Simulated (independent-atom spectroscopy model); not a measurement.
Simulated ion backscattering from a thin film (Rutherford cross sections with L'Ecuyer screening, mean atomic weights, no energy loss or resonances); ideal resolution, and atoms about as light as the ion give no peak. Conditions: 2 MeV ⁴He ions, scattering angle 150°.

Task: Every element of the compound shows at least one peak. Which elements are present, and in what ratio?

| energy (keV) | relative intensity |
| --- | --- |
| 1628 | 22.1 |
| 1655 | 100.0 |
| 1686 | 62.5 |

In this model the signal per atom, relative to the largest, is 0.709 for the peak at 1628, 0.801 for the peak at 1655, 1.00 for the peak at 1686.

Result: Sr₂GeSe₄. Assignments: 1628 Ge, 1655 Se, 1686 Sr. Intensity over signal per atom gives Ge 22.1/0.709 ≈ 31, Se 100.0/0.801 ≈ 120, Sr 62.5/1.00 ≈ 62, in the ratio 1 : 4 : 2.
